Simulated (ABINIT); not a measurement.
# ZrC (Fm-3m) in ABINIT: notebook

One crystal, ZrC, is run at these levels: BLYP, PBE+D3, PBEsol, revPBE+D3(BJ); tasks: band structure, equation of state.

Program: ABINIT 10.8.3 (patched build). These are calculated values, not measurements. Logs are shortened: lines on timing, memory, paths and dates and some standing lists are left out, and cuts for length are marked. The log counts tension as positive stress, the text compression.

### Step 1. Starting point

It takes space group Fm-3m (No. 225, cubic). Conventional cell: a = 4.730 Å, b = 4.730 Å, c = 4.730 Å, α = 90.00°, β = 90.00°, γ = 90.00°. Zr (site symmetry m-3m) has 6 C at 2.37 Å as nearest neighbours. C (site symmetry m-3m) is surrounded by 6 Zr at 2.37 Å.

### Step 2. Band structure, BLYP

run.abi reads:

```
# Datasets: ground state, then fixed potential
ndtset 2

# Pseudopotentials
pp_dirpath "./"
pseudos "Zr.GGA_PBE-JTH.xml, C.GGA_PBE-JTH.xml"

# Structure
acell 6.3204064841 6.3204064841 6.3204064841
rprim
     0.0000000000     0.7071067812     0.7071067812
     0.7071067812     0.0000000000     0.7071067812
     0.7071067812     0.7071067812     0.0000000000
ntypat 2
znucl 40 6
natom 2
typat 1 2
xred
     0.5000000000     0.5000000000     0.5000000000
     0.0000000000     0.0000000000     0.0000000000

# Plane-wave basis
ecut 20.0
pawecutdg 40.0

# Exchange and correlation
ixc -106131

# Bands and occupations
occopt 3
tsmear 0.05 eV

# SCF cycle
nstep 100

# Output
iomode 3
prtwf 0
prteig 0
prtebands 0
prtden1 1

# Dataset 1
kptopt1 1
ngkpt1 10 10 10
nshiftk1 1
shiftk1 0.0 0.0 0.0
nband1 12
tolvrs1 1.0e-9

# Dataset 2: bands along G-X-W-K-G-L-U-W-L-K
iscf2 -2
getden2 1
nband2 16
nbdbuf2 2
tolwfr2 1.0e-12
kptopt2 -9
ndivsm2 6
prteig2 1
prtvol2 -3
kptbounds2
     0.0000000000     0.0000000000     0.0000000000
     0.5000000000     0.0000000000     0.5000000000
     0.5000000000     0.2500000000     0.7500000000
     0.3750000000     0.3750000000     0.7500000000
     0.0000000000     0.0000000000     0.0000000000
     0.5000000000     0.5000000000     0.5000000000
     0.6250000000     0.2500000000     0.6250000000
     0.5000000000     0.2500000000     0.7500000000
     0.5000000000     0.5000000000     0.5000000000
     0.3750000000     0.3750000000     0.7500000000
```

Potentials or basis: JTH PAW PBE v2.0.

Run with:

```
abinit run.abi > log 2>&1
```

run.abo:

```text
.Version 10.8.3 of ABINIT
 DATASET    1 : space group Fm -3 m (#225); Bravais cF (face-center cubic)
================================================================================
 Values of the parameters that define the memory need for DATASET  1.
     intxc =       0    ionmov =       0      iscf =      17    lmnmax =      18
     lnmax =       6     mgfft =      27  mpssoang =       3    mqgrid =    3001
     natom =       2  nloc_mem =       2    nspden =       1   nspinor =       1
    nsppol =       1      nsym =      48    n1xccc =       1    ntypat =       2
    occopt =       3   xclevel =       2
       mpw =         779          nfft =       19683          nkpt =          47
 PAW method is used; the additional fine FFT grid is defined by:
   mgfftf=        36    nfftf =     46656
================================================================================
================================================================================

 DATASET    2 : space group Fm -3 m (#225); Bravais cF (face-center cubic)
================================================================================
 Values of the parameters that define the memory need for DATASET  2.
     intxc =       0    ionmov =       0      iscf =      -2    lmnmax =      18
     lnmax =       6     mgfft =      27  mpssoang =       3    mqgrid =    3001
     natom =       2  nloc_mem =       2    nspden =       1   nspinor =       1
    nsppol =       1      nsym =      48    n1xccc =       1    ntypat =       2
    occopt =       3   xclevel =       2
       mpw =         777          nfft =       19683          nkpt =         103
 PAW method is used; the additional fine FFT grid is defined by:
   mgfftf=        36    nfftf =     46656
================================================================================
================================================================================

--------------------------------------------------------------------------------
------------- Echo of variables that govern the present computation ------------
--------------------------------------------------------------------------------
 -outvars: echo values of preprocessed input variables --------
            acell      6.3204064841E+00  6.3204064841E+00  6.3204064841E+00 Bohr
              amu      9.12240000E+01  1.20110000E+01
             ecut      2.00000000E+01 Hartree
           getden1          0
           getden2          1
             iscf1         17
             iscf2         -2
              ixc     -106131
           jdtset        1    2
           kptopt1          1
           kptopt2         -9
         kptrlatt       10    0    0      0   10    0      0    0   10
          kptrlen1     6.32040648E+01
          kptrlen2     3.00000000E+01
            natom           2
            nband1         12
            nband2         16
           nbdbuf1          0
           nbdbuf2          2
           ndtset           2
           ndivsm1          0
           ndivsm2          6
            ngfft          27      27      27
          ngfftdg          36      36      36
             nkpt1         47
             nkpt2        103
            nstep         100
             nsym          48
           ntypat           2
           occopt           3
        pawecutdg      4.00000000E+01 Hartree
         pawxcdev           0
        prtebands           0
           prteig1          0
           prteig2          1
           prtvol1          0
           prtvol2         -3
            prtwf           0
            rprim      0.0000000000E+00  7.0710678120E-01  7.0710678120E-01
                       7.0710678120E-01  0.0000000000E+00  7.0710678120E-01
                       7.0710678120E-01  7.0710678120E-01  0.0000000000E+00
           shiftk1     0.00000000E+00  0.00000000E+00  0.00000000E+00
           shiftk2     5.00000000E-01  5.00000000E-01  5.00000000E-01
          spgroup         225
           tolvrs1     1.00000000E-09
           tolvrs2     0.00000000E+00
           tolwfr1     0.00000000E+00
           tolwfr2     1.00000000E-12
           tsmear      1.83746611E-03 Hartree
            typat      1  2
           useylm           1
           xangst      2.3649999985E+00  2.3649999985E+00  2.3649999985E+00
                       0.0000000000E+00  0.0000000000E+00  0.0000000000E+00
            xcart      4.4692022848E+00  4.4692022848E+00  4.4692022848E+00
                       0.0000000000E+00  0.0000000000E+00  0.0000000000E+00
             xred      5.0000000000E-01  5.0000000000E-01  5.0000000000E-01
                       0.0000000000E+00  0.0000000000E+00  0.0000000000E+00
[... 220 lines left out ...]
 R(3)=  4.4692023  4.4692023  0.0000000  G(3)=  0.1118768  0.1118768 -0.1118768
 Unit cell volume ucvol=  1.7853363E+02 bohr^3
 Angles (23,13,12)=  6.00000000E+01  6.00000000E+01  6.00000000E+01 degrees

 Coarse grid specifications (used for wave-functions):

 getcut: wavevector=  0.0000  0.0000  0.0000  ngfft=  27  27  27
         ecut(hartree)=     20.000   => boxcut(ratio)=   2.04640

 Fine grid specifications (used for densities):

 getcut: wavevector=  0.0000  0.0000  0.0000  ngfft=  36  36  36
         ecut(hartree)=     40.000   => boxcut(ratio)=   2.00061
--------------------------------------------------------------------------------

================================================================================
 Non-SCF case, kpt    1 (  0.00000  0.00000  0.00000), residuals and eigenvalues=
  8.70E-13  3.39E-13  3.81E-13  6.19E-13  4.47E-13  3.62E-13  4.97E-13  9.17E-13
  4.41E-13  3.63E-13  8.89E-13  6.25E-13  5.86E-13  1.80E-13  5.55E-13  2.42E-07
 -1.3419E+00 -5.2241E-01 -5.2241E-01 -5.2241E-01  2.6405E-02  4.6911E-01
  4.6911E-01  4.6911E-01  4.7642E-01  4.7642E-01  4.7642E-01  5.3599E-01
  5.3599E-01  7.0442E-01  8.3673E-01  1.2517E+00
 Non-SCF case, kpt    2 (  0.02941  0.00000  0.02941), residuals and eigenvalues=
  3.99E-13  4.22E-13  4.57E-13  4.88E-13  5.50E-13  8.46E-13  3.02E-13  3.54E-13
  7.67E-13  3.43E-13  3.44E-13  4.20E-13  3.84E-13  7.44E-13  7.86E-13  5.12E-06
 -1.3418E+00 -5.2265E-01 -5.2249E-01 -5.2249E-01  2.7325E-02  4.5820E-01
  4.6080E-01  4.6080E-01  4.7516E-01  4.8608E-01  4.8608E-01  5.3639E-01
[... 593 lines left out ...]
  3.5273E-01  3.6554E-01  5.1483E-01  5.9911E-01  6.1977E-01  7.0290E-01
  7.2514E-01  8.5849E-01  9.0543E-01  9.4483E-01
 Non-SCF case, kpt  102 (  0.38750  0.38750  0.72500), residuals and eigenvalues=
  3.80E-13  9.02E-13  4.78E-13  3.67E-13  6.41E-13  3.73E-13  4.40E-13  9.45E-13
  7.95E-13  5.40E-13  5.66E-13  2.46E-13  6.61E-13  4.54E-13  2.42E-12  3.85E-10
 -1.3376E+00 -5.4230E-01 -5.3848E-01 -5.2902E-01  9.2626E-02  3.2093E-01
  3.5463E-01  3.7239E-01  5.0290E-01  6.0301E-01  6.2356E-01  6.9927E-01
  7.1111E-01  8.7344E-01  8.9442E-01  9.4817E-01
 Non-SCF case, kpt  103 (  0.37500  0.37500  0.75000), residuals and eigenvalues=
  5.65E-13  2.12E-13  8.49E-13  2.61E-13  6.55E-13  8.90E-14  5.09E-13  2.60E-13
  1.74E-13  2.83E-13  5.86E-13  1.12E-13  4.93E-13  5.43E-13  2.48E-13  1.38E-09
 -1.3375E+00 -5.4254E-01 -5.3823E-01 -5.2949E-01  8.8680E-02  3.2943E-01
  3.5593E-01  3.7916E-01  4.9183E-01  6.0769E-01  6.2625E-01  6.9644E-01
  7.0068E-01  8.7479E-01  8.8690E-01  9.5965E-01

--- !ResultsGS
iteration_state: {dtset: 2, }
comment   : Summary of ground state results
lattice_vectors:
- [  0.0000000,   4.4692023,   4.4692023, ]
- [  4.4692023,   0.0000000,   4.4692023, ]
- [  4.4692023,   4.4692023,   0.0000000, ]
lattice_lengths: [   6.32041,    6.32041,    6.32041, ]
lattice_angles: [ 60.000,  60.000,  60.000, ] # degrees, (23, 13, 12)
lattice_volume:   1.7853363E+02
convergence: {deltae:  0.000E+00, res2:  0.000E+00, residm:  9.995E-13, diffor:  0.000E+00, }
etotal    :  -5.32665158E+01
entropy   :   0.00000000E+00
fermie    :   4.36660782E-01
cartesian_stress_tensor: null
pressure_GPa: null
xred      :
- [  5.0000E-01,   5.0000E-01,   5.0000E-01, Zr]
- [  0.0000E+00,   0.0000E+00,   0.0000E+00,  C]
cartesian_forces: null
force_length_stats: {min: null, max: null, mean: null, }
...

 Integrated electronic density in atomic spheres:
 ------------------------------------------------
 Atom  Sphere_radius  Integrated_density
    1        2.22030          9.03965530
    2        1.50737          2.42870212

================================================================================

 ----iterations are completed or convergence reached----

 Mean square residual over all n,k,spin=   46.541E-14; max=  99.947E-14
 reduced coordinates (array xred) for    2 atoms
       0.500000000000      0.500000000000      0.500000000000
       0.000000000000      0.000000000000      0.000000000000

 cartesian coordinates (angstrom) at end:
    1      2.36499999845250     2.36499999845250     2.36499999845250
    2      0.00000000000000     0.00000000000000     0.00000000000000
 length scales=  6.320406484100  6.320406484100  6.320406484100 bohr
              =  3.344615072760  3.344615072760  3.344615072760 angstroms
 Eigenvalues (hartree) for nkpt= 103  k points:
 kpt#   1, nband= 16, wtk=  1.00000, kpt=  0.0000  0.0000  0.0000 (reduced coord)
  -1.34185   -0.52241   -0.52241   -0.52241    0.02640    0.46911    0.46911    0.46911
   0.47642    0.47642    0.47642    0.53599    0.53599    0.70442    0.83673    1.25167
 kpt#   2, nband= 16, wtk=  1.00000, kpt=  0.0294  0.0000  0.0294 (reduced coord)
  -1.34182   -0.52265   -0.52249   -0.52249    0.02733    0.45820    0.46080    0.46080
   0.47516    0.48608    0.48608    0.53639    0.54675    0.70656    0.83923    1.24128
 kpt#   3, nband= 16, wtk=  1.00000, kpt=  0.0588  0.0000  0.0588 (reduced coord)
  -1.34171   -0.52337   -0.52273   -0.52273    0.03003    0.43603    0.45108    0.45108
   0.47151    0.49980    0.49980    0.53760    0.56827    0.71314    0.84661    1.21757
 kpt#   4, nband= 16, wtk=  1.00000, kpt=  0.0882  0.0000  0.0882 (reduced coord)
  -1.34153   -0.52452   -0.52312   -0.52312    0.03437    0.41173    0.44268    0.44268
   0.46581    0.51470    0.51470    0.53959    0.59090    0.72456    0.85847    1.18909
 kpt#   5, nband= 16, wtk=  1.00000, kpt=  0.1176  0.0000  0.1176 (reduced coord)
  -1.34128   -0.52606   -0.52365   -0.52365    0.04005    0.38825    0.43578    0.43578
   0.45852    0.53042    0.53042    0.54231    0.61134    0.74098    0.87425    1.16000
 kpt#   6, nband= 16, wtk=  1.00000, kpt=  0.1471  0.0000  0.1471 (reduced coord)
  -1.34098   -0.52790   -0.52430   -0.52430    0.04667    0.36685    0.43038    0.43038
[... 278 lines left out ...]
  -1.33795   -0.54604   -0.53318   -0.52728    0.10836    0.28857    0.34738    0.35225
   0.53961    0.59432    0.61338    0.71931    0.75070    0.81469    0.92115    0.95197
 kpt# 100, nband= 16, wtk=  1.00000, kpt=  0.4125  0.4125  0.6750 (reduced coord)
  -1.33781   -0.54463   -0.53531   -0.52789    0.10262    0.29981    0.35031    0.35875
   0.52721    0.59621    0.61594    0.71034    0.73837    0.83733    0.91449    0.94733
 kpt# 101, nband= 16, wtk=  1.00000, kpt=  0.4000  0.4000  0.7000 (reduced coord)
  -1.33768   -0.54325   -0.53723   -0.52848    0.09731    0.31084    0.35273    0.36554
   0.51483    0.59911    0.61977    0.70290    0.72514    0.85849    0.90543    0.94483
 kpt# 102, nband= 16, wtk=  1.00000, kpt=  0.3875  0.3875  0.7250 (reduced coord)
  -1.33759   -0.54230   -0.53848   -0.52902    0.09263    0.32093    0.35463    0.37239
   0.50290    0.60301    0.62356    0.69927    0.71111    0.87344    0.89442    0.94817
 kpt# 103, nband= 16, wtk=  1.00000, kpt=  0.3750  0.3750  0.7500 (reduced coord)
  -1.33753   -0.54254   -0.53823   -0.52949    0.08868    0.32943    0.35593    0.37916
   0.49183    0.60769    0.62625    0.69644    0.70068    0.87479    0.88690    0.95965

== END DATASET(S) ==============================================================
================================================================================

 -outvars: echo values of variables after computation  --------
            acell      6.3204064841E+00  6.3204064841E+00  6.3204064841E+00 Bohr
           etotal1    -5.3266515764E+01
            fcart1    -0.0000000000E+00 -0.0000000000E+00 -0.0000000000E+00
                      -0.0000000000E+00 -0.0000000000E+00 -0.0000000000E+00
            rprim      0.0000000000E+00  7.0710678120E-01  7.0710678120E-01
                       7.0710678120E-01  0.0000000000E+00  7.0710678120E-01
                       7.0710678120E-01  7.0710678120E-01  0.0000000000E+00
           strten1    -1.3968681060E-04 -1.3968681060E-04 -1.3968681060E-04
                       0.0000000000E+00  0.0000000000E+00  0.0000000000E+00
           xangst      2.3649999985E+00  2.3649999985E+00  2.3649999985E+00
                       0.0000000000E+00  0.0000000000E+00  0.0000000000E+00
             xred      5.0000000000E-01  5.0000000000E-01  5.0000000000E-01
                       0.0000000000E+00  0.0000000000E+00  0.0000000000E+00
 Calculation completed.
```

Wall time 38 s (1 thread of Arm Neoverse V1, shared host); peak memory 0.12 GiB.

Results:

```
Free energy                                           : -1449.4557 eV
Pressure                                              : 4.1 GPa
Band gap on the k mesh                                : none (metal or under the smearing width)
Valence electrons inside the program's atomic spheres : Zr 9.04; C 2.43
```

Levels at the corners of the path, in eV from the Fermi level:
| point | band 6 | band 7 | band 8 | band 9 | band 10 | band 11 |
| --- | --- | --- | --- | --- | --- | --- |
| Γ | 0.88 | 0.88 | 0.88 | 1.08 | 1.08 | 1.08 |
| X | -1.99 | -1.58 | 0.03 | 0.03 | 4.24 | 5.37 |
| W | -2.59 | -2.24 | -2.24 | 3.19 | 3.19 | 5.38 |
| K | -2.92 | -2.20 | -1.56 | 1.50 | 4.65 | 5.16 |
| Γ | 0.88 | 0.88 | 0.88 | 1.08 | 1.08 | 1.08 |
| L | -5.10 | -2.88 | -2.88 | 4.28 | 4.28 | 5.11 |
| U | -2.92 | -2.20 | -1.56 | 1.50 | 4.65 | 5.16 |
| W | -2.59 | -2.24 | -2.24 | 3.19 | 3.19 | 5.38 |
| L | -5.10 | -2.88 | -2.88 | 4.28 | 4.28 | 5.11 |
| K | -2.92 | -2.20 | -1.56 | 1.50 | 4.65 | 5.16 |

Caveat: the PAW data sets were made with another functional, which shifts forces and pressure a little.

(Continued in part 2 of 2.)
